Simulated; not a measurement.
CF4 on a (111) slab of Al (Fm-3m (No. 225)), 3 planes, outer planes Al (top) and Al (bottom), 1 a cell of 27.5 Å², relaxed and still whole (its atoms last):

```
CELL_PARAMETERS angstrom
5.63242 0.00000 0.00000
-2.81621 4.87782 0.00000
0.00000 0.00000 24.85196
ATOMIC_POSITIONS crystal
Al 0.33333 0.16667 0.32191
Al 0.33333 0.66667 0.32191
Al 0.83333 0.16667 0.32191
Al 0.83333 0.66667 0.32191
Al 0.66684 0.33334 0.41423
Al 0.66685 0.83354 0.41423
Al 0.16676 0.33340 0.41421
Al 0.16687 0.83342 0.41426
Al 0.00034 0.50017 0.50658
Al 0.00040 0.00015 0.50655
Al 0.50057 0.50031 0.50634
Al 0.50040 0.00018 0.50668
F 0.03669 0.11281 0.65551
C 0.25463 0.34359 0.67288
F 0.24069 0.55999 0.65483
F 0.25735 0.34596 0.72668
F 0.48366 0.35579 0.65459
```

Computed with an electronic-structure code, DFT PBE+D3(BJ), scalar-relativistic, plane waves, PAW. Plane waves to 420 eV, a k mesh through Γ of 4×4×1 on the computed 17-atom cell and Gaussian smearing (0.10 eV); no spin polarisation. A dipole correction removes the field between periodic images along c.

It binds with 0.14 eV a molecule against the clean slab and the free molecule (no zero-point or thermal terms); its shortest contact is F–Al 3.74 Å. Take first-order desorption with no barrier to adsorption, no reaction on the face and an assumed prefactor of 10^13 s⁻¹.

(1) How long does a molecule stay at 573 K?

(2) Where does its peak lie in a desorption experiment heated at 2 K/s?

(3) Is this physisorption or chemisorption?

Spin polarisation was left out, and a magnetic state may lie lower.

## Answers

(1) τ = ν⁻¹·exp(E/k_BT) with k_BT = 0.0494 eV: E/k_BT = 2.8, so τ ≈ 2×10^-12 s. At about one hit a site a second (10⁻⁶ mbar) the coverage is near τ × 1 s⁻¹, so a layer needs more than atmospheric pressure.

(2) The peak obeys E/(k_B·T_p²) = (ν/β)·exp(−E/k_BT_p). Solving gives T_p ≈ 54 K (E/k_BT_p = 29.8). An error of 0.1 eV in E moves it by about 39 K, and larger molecules have larger prefactors, which lowers it.

(3) The tightest contact, F–Al 3.74 Å, is 2.10 times the sum of covalent radii, and deformation and lateral interaction add up to -0.03 eV; under 0.01 e cross the plane between them. This is physisorption.

Wall-clock times, where recorded: PBE+D3(BJ) cell relaxation, 2.6 s on 2 threads; PBE+D3(BJ) single point (3 runs, 5 to 17 atoms), 2.2 to 5.3 s each on 4 threads; PBE+D3(BJ) relaxation (4 runs, 5 to 17 atoms), 6.5 to 79 s each on 2 to 4 threads. They ran on various Arm Neoverse and Intel Xeon processors. Launch command of the longest: `dft run input.yaml --threads 4 --pin off --max-ram 10240MiB --backend cpu --events-out ev --progress --plain --runs-dir out`. The times give a sense of scale, and aren't a controlled comparison. The hosts were shared, and the program was a development build.
